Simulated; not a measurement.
# Ru: relaxation and set-up runs

The task: find the equilibrium structure of Ru, then run the references that a scan would need.

Method: DFT LDA, scalar-relativistic, plane waves, PAW.

**What was measured.**

From “A solution for 4-propylguaiacol hydrodeoxygenation without ring saturation”, 2024, pmc:11283461, for a bulk crystal of Ru: lattice constant a 2.706 Å.

A printed reference work, data compilation reports, for a bulk crystal of Ru at 293.15 K: lattice constant c 4.28168 Å.

The results are compared with them further down.

## Step 1: Starting point

Symmetry: P6_3/mmc, No. 194, hexagonal system. The conventional cell has a = 2.706 Å, b = 2.706 Å, c = 4.282 Å, α = 90.00°, β = 90.00°, γ = 120.00°. Ru (site symmetry -6m2) is surrounded by 12 Ru at 2.65 to 2.71 Å.

Coordinates:

```cif
data_structure
_symmetry_space_group_name_H-M 'P6_3/mmc'
_symmetry_Int_Tables_number 194
_cell_length_a 2.7058
_cell_length_b 2.7058
_cell_length_c 4.2819
_cell_angle_alpha 90.000
_cell_angle_beta 90.000
_cell_angle_gamma 120.000
_cell_volume 27.15
loop_
_atom_site_label
_atom_site_type_symbol
_atom_site_symmetry_multiplicity
_atom_site_Wyckoff_symbol
_atom_site_fract_x
_atom_site_fract_y
_atom_site_fract_z
_atom_site_occupancy
Ru1 Ru 2 c 0.33333 0.66667 0.25000 1
```

The structure comes from the Crystallography Open Database.

## Step 2: Probe: one point at the start

input.yaml

```yaml
crystal:
  lattice:
    - [2.7057993342, 0.0, 0.0]
    - [-1.3528996671, 2.343290961, 0.0]
    - [0.0, 0.0, 4.2819]
  atoms:
    - { symbol: Ru, position: [0.3333333333, 0.6666666667, 0.25] }
    - { symbol: Ru, position: [0.6666666667, 0.3333333333, 0.75] }
basis:
  ecutwfc: 420
kpoints:
  mp_grid: { grid: [9, 9, 4] }
hamiltonian:
  xc: lda
  pseudopotentials: { kind: paw, paw: { folder: soft_1 } }
scf:
  occupations: { method: gaussian, width: 0.1 }
output:
  forces: true
  stress: true
  eigenvalues: true
```

On the command line:

```console
$ dft run input.yaml --threads 2 --pin off --max-ram 4096MiB --backend cpu --events-out ev --progress --plain --runs-dir out
```

Output (excerpt; [...] marks lines left out):

```text
Warning: <dir> the record states the generating functional pbe (its physics header spells it `PBE`), which answers neither for hamiltonian.xc's functional nor for the lda family's — results may be inconsistent (PPs are generated against a specific XC)
Warning: RAYON_NUM_THREADS=2 ignored (pool sized by the plan → 2); use --threads N
[...]
Pseudopotentials: kind: paw
Pseudopotential: Ru, paw, valence charge 16, recommended cutoff 420 eV (normal), <dir>
Functional definition: SPW92
[...]
Crystal: 2 atoms, lattice volume = 27.149 Å³
Basis set: ecut = 420 eV, 537 PW (Γ)
Bands: 20, of which v1, the nominal top of the filled ones, is band 16 counted from 1 (15 counted from 0)
Symmetry: 24 space group operations
Space group: P63/mmc (ITA 194), of the structure as read, at distance tolerance 3.0e-5 Å
k-points: 36 of 324
[...]
SCF converged after 7 iterations
Free energy (F): -11516.618681 eV
[...]
E sigma→0 (E₀):  -11516.613131 eV
Entropy (-TS):   -0.011100 eV (-5.550 meV/atom)
Fermi energy:    23.192057 eV
[...]
--- Forces (eV/Å), atoms counted from 1 ---
  atom   1  Ru     0.00000000     0.00000000     0.00000000
  atom   2  Ru     0.00000000    -0.00000000     0.00000000
[...]
--- Stress (GPa, compression-positive) ---
      -10.979348       0.000000       0.000000
       -0.000000     -10.979348       0.000000
        0.000000       0.000000     -14.379463
  P = ⅓ Tr σ = -12.1127 GPa (-121.127 kbar)
--- Band table (eV; the first three rows and the last of 36) ---
  k-point 0: bands = ["-49.9801", "-49.7718", "-20.5275", "-19.5714", "-19.5714", "-19.3998", "-19.3998", "-19.3726", "14.9674", "16.7764", "20.4062", "20.4062", "20.5725", "21.0916", "21.0916", "21.6150", "21.6150", "24.2068", "24.2068", "24.2860"]
[...]
```

Run time: 1.2 s. Hardware: 2 threads of Arm Neoverse N1, shared host; peak memory 0.26 GiB.

Read-out: pressure -12.1 GPa, largest force 0.00 eV/Å, gap on this mesh none (metal). With stress or forces this large, a rough relaxation on a coarse mesh goes ahead of the careful one.

## Step 3: Coarse relaxation

Changes to input.yaml since step 2:

```diff
@@ -11,3 +11,3 @@
 kpoints:
-  mp_grid: { grid: [9, 9, 4] }
+  mp_grid: { grid: [9, 9, 6] }
 hamiltonian:
@@ -21 +21,6 @@
   eigenvalues: true
+relax:
+  adjacent_minimum: "off"
+  f_tol: 0.05
+  max_steps: 80
+  cell: { stress_tol: 0.5 }
```

On the command line:

```console
$ dft run input.yaml --threads 2 --pin off --max-ram 4096MiB --backend cpu --events-out ev --progress --plain --runs-dir out
```

Output:

```text
Warning: <dir> the record states the generating functional pbe (its physics header spells it `PBE`), which answers neither for hamiltonian.xc's functional nor for the lda family's — results may be inconsistent (PPs are generated against a specific XC)
Warning: RAYON_NUM_THREADS=2 ignored (pool sized by the plan → 2); use --threads N
Engine: dft, aarch64-unknown-linux-gnu
[... 3 set-up lines as earlier in the session ...]
  exchange = slater_x
  correlation = pw_c
Crystal: 2 atoms, lattice volume = 27.149 Å³
Basis set: ecut = 420 eV, 537 PW (Γ)
Bands: 20, of which v1, the nominal top of the filled ones, is band 16 counted from 1 (15 counted from 0)
[... 2 set-up lines as earlier in the session ...]
k-points: 48 of 486
Non-local potential: Ru, projectors of the file, l = 0: 3, l = 1: 2, l = 2: 2, l = 3: 1
PAW form: soft (Blöchl's): semilocal exchange-correlation on the pseudo side does not see the compensation charge
PAW frozen core: Ru, regenerated for the run's functional, and the local potential with it (the file was generated under x = pbe(κ = 0.804, μ = 0.2195149727645171), c = pbe(β = 0.06672455060314922))
PAW one-centre angular grid: Ru, 590 points (default); XC on 64 Gauss nodes
Initial density: superposition of atomic densities (chi_scale 0.1, normalization cell)
Initial wavefunctions: pseudopotential atomic-orbital guess
Functional: x = slater, c = lda
SCF iter   1: F=—  HF=-11518.188734 eV  |F-HF|=—  |Δ(HF+E_count)|=         —  Δρ=1.31e-1  dr2=4.43e0  ethr=3.10e-3  ⟨swp⟩=4.9  Hψ=3778  notcnv=0
preconditioner: auto → none  [insulator: Δε(μ)=0.135 eV  Ē_g=6.238 eV  σ=0.100 eV  W_gap=0.60  n_scr=8 (ndim 8)  ℏωp=28.5 eV  f_vac=0.000  D(μ)=0.75/eV (n_scr^D=2)  ε∞_Penn≈21.9]
SCF iter   2: F=—  HF=-11516.680858 eV  |F-HF|=—  |Δ(HF+E_count)|=    1.51e0  Δρ=2.72e-2  dr2=7.43e-2  ethr=3.10e-3  ⟨swp⟩=2.1  Hψ=2155  notcnv=0  defer=10
SCF iter   3: F=—  HF=-11516.649798 eV  |F-HF|=—  |Δ(HF+E_count)|=   3.11e-2  Δρ=1.05e-2  dr2=1.07e-2  ethr=2.32e-4  ⟨swp⟩=1.0  Hψ=1086  notcnv=0  defer=10
SCF iter   4: F=—  HF=-11516.644759 eV  |F-HF|=—  |Δ(HF+E_count)|=   5.04e-3  Δρ=3.52e-4  dr2=8.99e-6  ethr=3.35e-5  ⟨swp⟩=2.1  Hψ=1642  notcnv=0  defer=10
SCF iter   5: F=—  HF=-11516.644758 eV  |F-HF|=—  |Δ(HF+E_count)|=   8.45e-7  Δρ=5.29e-5  dr2=2.15e-7  ethr=2.81e-8  ⟨swp⟩=2.0  Hψ=1347  notcnv=0  defer=10
SCF iter   6: F=-11516.644758 eV  HF=-11516.644758 eV  |F-HF|=2.35e-9  |Δ(HF+E_count)|=   3.85e-8  Δρ=6.10e-6  dr2=4.50e-9  ethr=3.13e-10  ⟨swp⟩=5.6  Hψ=3691  notcnv=0
SCF 1 converged in 6 iterations: F = -11516.644758 eV  dr2 = 4.50e-9
relax step   1: F+E_penalty+E_count = -11516.64475797 eV  Δ(F+E_penalty+E_count) = +0.000e0 eV  max|allowed force component| = 4.163e-17 eV/Å  Δτ_max = 0.0000 Å  P = -12.476 GPa  Ω = 27.149 Å³  (6 SCF iters, dr2 threshold 1.00e-7 eV, accepted)
Crystal: 2 atoms, lattice volume = 25.047 Å³
Basis set: ecut = 420 eV, 511 PW (Γ)
Initial density: handed on by an earlier stage of this run
Initial wavefunctions: those handed on with the density
iter 1 solved again at ethr=1.62e-5 eV; its pass at ethr=3.10e-3 eV (dr2=5.19e-3 eV) is discarded
SCF iter   1: F=—  HF=-11516.629381 eV  |F-HF|=—  |Δ(HF+E_count)|=         —  Δρ=6.17e-3  dr2=5.14e-3  ethr=1.62e-5  ⟨swp⟩=1.0  Hψ=5367  notcnv=0
preconditioner: auto → none  [metal: Δε(μ)=0.059 eV  Ē_g=6.506 eV  σ=0.100 eV  W_gap=0.30  n_scr=8 (ndim 8)  ℏωp=29.7 eV  f_vac=0.000  D(μ)=0.76/eV (n_scr^D=2)]
SCF iter   2: F=—  HF=-11516.628293 eV  |F-HF|=—  |Δ(HF+E_count)|=   1.09e-3  Δρ=2.80e-3  dr2=6.20e-4  ethr=1.61e-5  ⟨swp⟩=2.0  Hψ=1271  notcnv=0
SCF iter   3: F=—  HF=-11516.628249 eV  |F-HF|=—  |Δ(HF+E_count)|=   4.33e-5  Δρ=5.21e-4  dr2=3.35e-5  ethr=1.94e-6  ⟨swp⟩=1.6  Hψ=1152  notcnv=0
SCF iter   4: F=—  HF=-11516.628248 eV  |F-HF|=—  |Δ(HF+E_count)|=   1.09e-6  Δρ=5.25e-5  dr2=1.51e-7  ethr=1.05e-7  ⟨swp⟩=2.1  Hψ=1359  notcnv=0
iter 5 did not close the SCF: its close was put off for the readings that it lacked (scf_convergence_deferred on its scf_iter line)
SCF iter   5: F=-11516.628248 eV  HF=-11516.628248 eV  |F-HF|=2.75e-9  |Δ(HF+E_count)|=   1.06e-7  Δρ=5.68e-6  dr2=3.58e-9  ethr=4.72e-10  ⟨swp⟩=2.5  Hψ=1694  notcnv=0
SCF iter   6: F=-11516.628248 eV  HF=-11516.628248 eV  |F-HF|=2.55e-11  |Δ(HF+E_count)|=   1.83e-9  Δρ=4.90e-7  dr2=2.98e-11  ethr=1.12e-11  ⟨swp⟩=1.1  Hψ=2972  notcnv=0
SCF 2 converged in 6 iterations: F = -11516.628248 eV  dr2 = 2.98e-11
relax step   2: F+E_penalty+E_count = -11516.62824824 eV  Δ(F+E_penalty+E_count) = +1.651e-2 eV  max|allowed force component| = 3.701e-17 eV/Å  Δτ_max = 0.0000 Å  P = +17.874 GPa  Ω = 25.047 Å³  energy of the carried Pulay correction = +3.903e-3 eV  (6 SCF iters, dr2 threshold 2.00e-7 eV, rejected (line search))
Crystal: 2 atoms, lattice volume = 26.245 Å³
iter 1 solved again at ethr=4.16e-6 eV; its pass at ethr=3.10e-3 eV (dr2=1.33e-3 eV) is discarded
SCF iter   1: F=—  HF=-11516.686070 eV  |F-HF|=—  |Δ(HF+E_count)|=         —  Δρ=3.47e-3  dr2=1.64e-3  ethr=4.16e-6  ⟨swp⟩=1.6  Hψ=5409  notcnv=0
preconditioner: auto → none  [metal: Δε(μ)=0.070 eV  Ē_g=6.110 eV  σ=0.100 eV  W_gap=0.37  n_scr=8 (ndim 8)  ℏωp=29.0 eV  f_vac=0.000  D(μ)=0.83/eV (n_scr^D=2)]
SCF iter   2: F=—  HF=-11516.685771 eV  |F-HF|=—  |Δ(HF+E_count)|=   2.99e-4  Δρ=1.62e-3  dr2=2.24e-4  ethr=4.16e-6  ⟨swp⟩=2.0  Hψ=1288  notcnv=0
SCF iter   3: F=—  HF=-11516.685762 eV  |F-HF|=—  |Δ(HF+E_count)|=   8.36e-6  Δρ=2.70e-4  dr2=1.21e-5  ethr=6.99e-7  ⟨swp⟩=1.9  Hψ=1239  notcnv=0
SCF iter   4: F=—  HF=-11516.685762 eV  |F-HF|=—  |Δ(HF+E_count)|=   5.71e-7  Δρ=3.21e-5  dr2=5.58e-8  ethr=3.77e-8  ⟨swp⟩=2.0  Hψ=1338  notcnv=0
SCF iter   5: F=—  HF=-11516.685762 eV  |F-HF|=—  |Δ(HF+E_count)|=   7.89e-8  Δρ=3.49e-6  dr2=1.49e-9  ethr=1.74e-10  ⟨swp⟩=2.2  Hψ=1516  notcnv=0
SCF iter   6: F=-11516.685762 eV  HF=-11516.685762 eV  |F-HF|=5.46e-12  |Δ(HF+E_count)|=  6.77e-10  Δρ=2.99e-7  dr2=1.28e-11  ethr=4.66e-12  ⟨swp⟩=2.1  Hψ=3556  notcnv=0
SCF 3 converged in 6 iterations: F = -11516.685762 eV  dr2 = 1.28e-11
relax step   3: F+E_penalty+E_count = -11516.68576183 eV  Δ(F+E_penalty+E_count) = -4.100e-2 eV  max|allowed force component| = 4.395e-17 eV/Å  Δτ_max = 0.0000 Å  P = -1.092 GPa  Ω = 26.245 Å³  energy of the carried Pulay correction = +1.637e-3 eV  (6 SCF iters, accepted)
Crystal: 2 atoms, lattice volume = 26.168 Å³
iter 1 solved again at ethr=1.89e-8 eV; its pass at ethr=3.10e-3 eV (dr2=6.03e-6 eV) is discarded
SCF iter   1: F=—  HF=-11516.686174 eV  |F-HF|=—  |Δ(HF+E_count)|=         —  Δρ=2.28e-4  dr2=7.83e-6  ethr=1.89e-8  ⟨swp⟩=2.0  Hψ=4840  notcnv=0
preconditioner: auto → none  [metal: Δε(μ)=0.074 eV  Ē_g=6.139 eV  σ=0.100 eV  W_gap=0.38  n_scr=8 (ndim 8)  ℏωp=29.0 eV  f_vac=0.000  D(μ)=0.81/eV (n_scr^D=2)]
SCF iter   2: F=—  HF=-11516.686172 eV  |F-HF|=—  |Δ(HF+E_count)|=   1.71e-6  Δρ=1.04e-4  dr2=9.24e-7  ethr=1.89e-8  ⟨swp⟩=2.0  Hψ=1321  notcnv=0
iter 3 did not close the SCF: its close was put off for the readings that it lacked (scf_convergence_deferred on its scf_iter line)
SCF iter   3: F=-11516.686172 eV  HF=-11516.686172 eV  |F-HF|=1.76e-8  |Δ(HF+E_count)|=   8.00e-8  Δρ=2.01e-5  dr2=5.41e-8  ethr=2.89e-9  ⟨swp⟩=1.6  Hψ=1142  notcnv=0
iter 4 did not close the SCF: its close was put off for the readings that it lacked (scf_convergence_deferred on its scf_iter line)
SCF iter   4: F=-11516.686172 eV  HF=-11516.686172 eV  |F-HF|=1.07e-10  |Δ(HF+E_count)|=   2.85e-9  Δρ=2.01e-6  dr2=2.10e-10  ethr=1.69e-10  ⟨swp⟩=2.0  Hψ=1335  notcnv=0
iter 5 did not close the SCF: its close was put off for the readings that it lacked (scf_convergence_deferred on its scf_iter line)
SCF iter   5: F=-11516.686172 eV  HF=-11516.686172 eV  |F-HF|=7.28e-12  |Δ(HF+E_count)|=  1.31e-10  Δρ=1.91e-7  dr2=4.43e-12  ethr=1.00e-12  ⟨swp⟩=1.8  Hψ=1242  notcnv=0
SCF iter   6: F=-11516.686172 eV  HF=-11516.686172 eV  |F-HF|=7.28e-12  |Δ(HF+E_count)|=  7.28e-12  Δρ=1.88e-8  dr2=5.62e-14  ethr=1.00e-12  ⟨swp⟩=1.0  Hψ=2112  notcnv=0
SCF 4 converged in 6 iterations: F = -11516.686172 eV  dr2 = 5.62e-14
relax step   4: F+E_penalty+E_count = -11516.68617205 eV  Δ(F+E_penalty+E_count) = -4.102e-4 eV  max|allowed force component| = 3.469e-17 eV/Å  Δτ_max = 0.0000 Å  P = -0.010 GPa  Ω = 26.168 Å³  energy of the carried Pulay correction = +1.781e-3 eV  (6 SCF iters, dr2 threshold 2.00e-7 eV, accepted)
Initial wavefunctions: pseudopotential atomic-orbital guess (no wavefunctions were taken with the density)
iter 1 solved again at ethr=1.91e-8 eV; its pass at ethr=3.10e-3 eV (dr2=6.12e-6 eV) is discarded
SCF iter   1: F=—  HF=-11516.684630 eV  |F-HF|=—  |Δ(HF+E_count)|=         —  Δρ=1.02e-4  dr2=3.36e-7  ethr=1.91e-8  ⟨swp⟩=3.6  Hψ=6918  notcnv=0
preconditioner: auto → none  [metal: Δε(μ)=0.073 eV  Ē_g=6.138 eV  σ=0.100 eV  W_gap=0.38  n_scr=8 (ndim 8)  ℏωp=29.0 eV  f_vac=0.000  D(μ)=0.81/eV (n_scr^D=2)]
SCF iter   2: F=—  HF=-11516.684630 eV  |F-HF|=—  |Δ(HF+E_count)|=   5.97e-7  Δρ=4.95e-5  dr2=7.78e-8  ethr=1.05e-9  ⟨swp⟩=1.2  Hψ=1063  notcnv=0
SCF iter   3: F=—  HF=-11516.684630 eV  |F-HF|=—  |Δ(HF+E_count)|=   4.01e-8  Δρ=3.58e-6  dr2=2.99e-9  ethr=2.43e-10  ⟨swp⟩=2.1  Hψ=1093  notcnv=0
iter 4 did not close the SCF: its close was put off for the readings that it lacked (scf_convergence_deferred on its scf_iter line)
SCF iter   4: F=-11516.684630 eV  HF=-11516.684630 eV  |F-HF|=2.18e-11  |Δ(HF+E_count)|=   1.04e-9  Δρ=8.39e-7  dr2=4.22e-11  ethr=9.33e-12  ⟨swp⟩=2.0  Hψ=1554  notcnv=0
iter 5 did not close the SCF: its close was put off for the readings that it lacked (scf_convergence_deferred on its scf_iter line)
SCF iter   5: F=-11516.684630 eV  HF=-11516.684630 eV  |F-HF|=3.64e-12  |Δ(HF+E_count)|=  2.91e-11  Δρ=7.48e-8  dr2=6.25e-13  ethr=1.00e-12  ⟨swp⟩=1.0  Hψ=960  notcnv=0
SCF iter   6: F=-11516.684630 eV  HF=-11516.684630 eV  |F-HF|=0.00e0  |Δ(HF+E_count)|=    0.00e0  Δρ=8.45e-9  dr2=9.80e-15  ethr=1.00e-12  ⟨swp⟩=1.1  Hψ=2118  notcnv=0
SCF 5 converged in 6 iterations: F = -11516.684630 eV  dr2 = 9.80e-15
relax step   5: F+E_penalty+E_count = -11516.68463021 eV  Δ(F+E_penalty+E_count) = +1.542e-3 eV  max|allowed force component| = 3.469e-17 eV/Å  Δτ_max = 0.0000 Å  P = -0.073 GPa  Ω = 26.168 Å³  stress off target by 9.73e-2 GPa  SCF on the basis re-selected at this cell (its energy is not comparable with the rows above)  (6 SCF iters)
basis re-selected at this cell: Δ(F+E_penalty+E_count) = +1.542e-3 eV, ΔP = -0.063 GPa vs the last step (what re-selecting the basis moved, of the pressure what is left beyond the Pulay correction that the steps carried, after the strain that the cell walked since its last selection, with what the two solves' SCF thresholds leave and, on support functions, any second-order correction that the steps lacked; it is no measure of the basis error at this ecutwfc). The dense FFT grid was sized anew with the basis: this SCF ran on 18×18×30 points, the steps before it on 20×20×30, so part of this shift can come from that change (see relax.cell in the input reference). This SCF's stress stands 9.73e-2 GPa from its target on what of the cell is left free (relax.cell.stress_tol is 5.00e-1 GPa) and its largest allowed force component is 3.47e-17 eV/Å (relax.f_tol is 5.00e-2 eV/Å): within both
SCF converged after 6 iterations
Free energy (F): -11516.684630 eV
Harris-Foulkes:  -11516.684630 eV  (|F-HF|=0.00e0)
Internal energy: -11516.680573 eV  (E = F + TS)
E sigma→0 (E₀):  -11516.682602 eV
Entropy (-TS):   -0.004057 eV (-2.029 meV/atom)
Fermi energy:    24.150431 eV
--- Per-component energies (eV) ---
  E_band       = -90.105390
  E_kinetic    = 923.832574
  E_local      = -2472.416920  (includes V_loc(G=0)·N_el)
  E_nonlocal   = 835.945402
  E_hartree    = 815.947756
  E_xc         = -339.809120
  E_vxc        = -431.296497  (∫ρ·V_xc dr)
  E_paw        = -6763.786483  (= ΣΔE_a)
  E_vpaw       = -578.066522  (= ΣTr[D̂ρ^β])
  E_aug_tail   = 0.001065  (compensation charges beyond the density's cutoff)
  E_ewald      = -4517.538216
  E_core_change = 1.143369  (= ΣΔE_core)
  E_smearing   = -0.004057  (= −TS)
  E_closure    = -0.000000  (closes the sum)
  Σ components = -11516.684630   (vs F -11516.684630, Δ=0.00e0)
--- Forces (eV/Å), atoms counted from 1 ---
  atom   1  Ru     0.00000000     0.00000000     0.00000000
  atom   2  Ru     0.00000000    -0.00000000     0.00000000
  max |Σ_I F_I| component: 1.39e-17 eV/Å
--- Stress (GPa, compression-positive) ---
       -0.061128       0.000000       0.000000
       -0.000000      -0.061128       0.000000
        0.000000       0.000000      -0.097340
  P = ⅓ Tr σ = -0.0732 GPa (-0.732 kbar)
--- Band table (eV; the first three rows and the last of 48) ---
  k-point 0: bands = ["-48.9876", "-48.7449", "-19.5875", "-18.5390", "-18.5390", "-18.3468", "-18.3468", "-18.2839", "15.8250", "17.5512", "21.3154", "21.3154", "21.5165", "22.0436", "22.0436", "22.6171", "22.6171", "25.3567", "25.3567", "25.4188"]
  k-point 1: bands = ["-48.9716", "-48.7614", "-19.5042", "-18.5262", "-18.5262", "-18.3757", "-18.3598", "-18.3598", "16.1440", "17.6595", "21.1576", "21.1576", "21.3601", "21.8585", "21.8585", "23.0329", "23.0329", "24.4395", "25.3666", "25.3666"]
  k-point 2: bands = ["-48.9278", "-48.8064", "-19.2740", "-18.6230", "-18.4913", "-18.4913", "-18.3952", "-18.3952", "16.9742", "17.8790", "21.0306", "21.0306", "21.0613", "21.4711", "21.4711", "22.5824", "23.8615", "23.8615", "25.2099", "25.2099"]
  k-point 47: bands = ["-48.7250", "-48.7250", "-19.3237", "-19.3237", "-19.0317", "-19.0317", "-18.5127", "-18.5127", "19.1271", "19.1271", "19.7517", "19.7517", "21.2338", "21.2338", "22.8180", "22.8180", "25.3954", "25.3954", "32.8421", "32.8421"]
--- Relaxed structure (4 steps of the walk, 3 accepted, 1 SCFs on fresh bases) ---
  F+E_penalty+E_count = -11516.68463021 eV   max|allowed force component| = 3.469e-17 eV/Å   (the final SCF, on the basis selected at the relaxed cell)
  cell:  # Å, volume = 26.1680 Å³
    - [2.6731301673942744, 3.612229979584477e-36, 0.0]
    - [-1.3365650836971372, 2.314998632585991, 0.0]
    - [0.0, 0.0, 4.228628570375192]
  atoms:
    - { symbol: Ru, position: [0.33333333333333326, 0.6666666666666665, 0.25] }
    - { symbol: Ru, position: [0.6666666666666666, 0.33333333333333326, 0.7499999999999999] }
```

It took 6.6 s on 2 threads of Arm Neoverse N1, shared host; peak memory 0.29 GiB.

The steps of the relaxation:

```
step  E - E(step 1) (eV/cell)  largest force component (eV/Å)  pressure (GPa)  volume (Å³)
   1                   0.0000                          0.0000          -12.48        27.15
   2                   0.0165                          0.0000           17.87        25.05
   3                  -0.0410                          0.0000           -1.09        26.25
   4                  -0.0414                          0.0000           -0.01        26.17
   5                  -0.0399                          0.0000           -0.07        26.17
```

Step 1 is the start. Step 5 repeats the geometry before it on a plane-wave basis chosen anew for that cell, so its energy need not be comparable with the rows above. Step 2 was tried and not accepted.

|  | before | after | change |
| --- | --- | --- | --- |
| a (Å) | 2.706 | 2.673 | -1.2 % |
| b (Å) | 2.706 | 2.673 | -1.2 % |
| c (Å) | 4.282 | 4.229 | -1.2 % |
| volume (Å³/atom) | 13.57 | 13.08 | -3.6 % |
| shortest distance (Å) | 2.650 | 2.618 | -1.2 % |
| space group (0.01 Å) | P6_3/mmc | P6_3/mmc | same |

Forces and stress were held to the start's 24 operations: a distortion of lower symmetry was not tested.

[end of part 1 of 2]
